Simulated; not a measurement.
Calculated ¹⁷O NMR of the central transition for K3ScSi2O7

Cell: a Materials Project structure (computed, not necessarily an observed phase), atoms as given.

```xyz
26
Lattice="5.6808 0.0000 0.0000 -2.8404 4.9197 0.0000 0.0000 0.0000 13.8442" Properties=species:S:1:pos:R:3 pbc="T T T"
K     2.8404    1.6399   12.5590
K     0.0000    0.0000   10.3832
K     0.0000    3.2798    1.2852
K     2.8404    1.6399    8.2073
K     0.0000    3.2798    5.6369
K     0.0000    0.0000    3.4611
Sc    0.0000    0.0000    0.0000
Sc    0.0000    0.0000    6.9221
Si    2.8404    1.6399    1.7866
Si    0.0000    3.2798   12.0576
Si    0.0000    3.2798    8.7087
Si    2.8404    1.6399    5.1355
O    -1.3485    4.0583   12.5656
O     0.0000    1.7227    8.2007
O     1.4919    0.8614    1.2786
O     2.8404    3.1970    5.6435
O     4.1889    0.8614    5.6435
O     4.1889    0.8614    1.2786
O    -1.3485    4.0583    8.2007
O     2.8404    3.1970    1.2786
O     0.0000    1.7227   12.5656
O     1.4919    0.8614    5.6435
O     1.3485    4.0583    8.2007
O     1.3485    4.0583   12.5656
O     0.0000    3.2798   10.3832
O     2.8404    1.6399    3.4611
```

Atoms are numbered from 1 in the order listed; like atoms form one site, named after its first atom.

All values are calculated (DFT, PBE, plane waves and PAW, scalar-relativistic, 420 eV cutoff, Γ-centred 5×5×2 k-points, Fermi–Dirac smearing 0.02 eV), not measured.

¹⁷O has I = 5/2 and Q = -25.58 mb (Pyykkö 2018); at 21.1 T its Larmor frequency is ν₀ = 121.8 MHz. Only the quadrupole interaction is simulated: positions count from each site's isotropic chemical shift, and J coupling is left out, as are shift anisotropy and dipolar coupling, which fast spinning averages.

Simulated pattern of one O site (fast magic-angle spinning, Gaussian broadening 0.1 kHz):

(offset (kHz), height): (-4.387, 0), (-4.213, 4), (-4.040, 6), (-3.867, 6), (-3.694, 7), (-3.521, 7), (-3.348, 7), (-3.175, 7), (-3.002, 8), (-2.829, 8), (-2.656, 82), (-2.483, 73), (-2.310, 53), (-2.137, 47), (-1.963, 44), (-1.790, 43), (-1.617, 43), (-1.444, 45), (-1.271, 48), (-1.098, 53), (-0.925, 65), (-0.752, 100), (-0.579, 88), (-0.406, 0)

(1) Which |C_Q| and η does the pattern imply?

## Answers

(1) The pattern spans 3.63 kHz before broadening and its centre of gravity is at -1.70 kHz, which fixes P_Q; the places of the horns and steps fix η. That gives P_Q = 5.87 MHz, |C_Q| = 5.87 MHz and η = 0.00, the values that the calculation gives site O25 (2 Si at 1.67 Å, angle 180°; also 3 K at 3.28 Å). The other sites have |C_Q| = 3.46 MHz. The sign of C_Q can't be read from the pattern.

An axis of threefold or higher order runs through O25, so V_zz lies along it and η is zero.

Run time: the run behind this (26 atoms in its input) took 29 s on one thread of Intel Xeon Platinum 8488C (Sapphire Rapids). The command was `dft run input.yaml --threads 1 --pin off --max-ram 2560MiB --backend cpu --events-out ev --progress --plain --runs-dir out`. The host was shared, and the program was a development build.
